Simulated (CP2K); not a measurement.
HfOs under changes of volume

One of the cells (16.990 Å³/atom); the others are scaled copies at fixed shape and fractional positions:

```
Os Hf
1.0
     3.23900    0.00000    0.00000
     0.00000    3.23900    0.00000
     0.00000    0.00000    3.23900
Os Hf
1 1
Direct
  0.50000 0.50000 0.50000
  0.00000 0.00000 0.00000
```

- Program: CP2K 2026.2
- Functional: PBE
- Potentials or basis: POTENTIAL_UZH Os GTH-PBE-q16, Hf GTH-PBE-q12; TZVP-MOLOPT-PBE-GTH basis
- Density cutoff: 6123 eV
- k mesh: 8 × 8 × 8
- Occupations: fermi-dirac, width 0.05 eV
- Spin: no spin polarisation

```tsv
volume (Å³/atom)	energy over the lowest point (meV/atom)	pressure (GPa)
15.971	68.19	19.1
16.311	33.89	13.1
16.651	11.77	7.7
16.990	?	?
17.330	0.00	-1.8
17.670	8.16	-5.8
18.010	24.39	-9.4
```

**Question.** What does the run at 16.990 Å³/atom give?

**Answer.** Energy over the lowest point 0.86 meV/atom; pressure 2.7 GPa.

Worked out: A Birch-Murnaghan fit of order 3 (a polynomial in V^(-2/3)) to the other rows has its minimum at 17.19 Å³/atom with B0 = V·E''(V) = 224 GPa and B' = 4.2. It gives 0.92 meV/atom at 16.990 Å³/atom, against the run's 0.86, and -dE/dV = 2.7 GPa, against 2.7.

Energies are extrapolated to zero smearing.

Caveats: the basis of atomic orbitals isn't converged, which shifts pressures, moduli and gaps.

Timing: 7 timed runs behind this (PBE single point; inputs of 2 atoms) took 79 s to 2 min of wall time each (median 1.8 min), on one thread of Intel Xeon Platinum 8259CL (Skylake/Cascade Lake). Launch command: `OMP_NUM_THREADS=1 cp2k.psmp -i hfos_eos.inp -o hfos_eos.out`. The hosts were shared with other jobs.
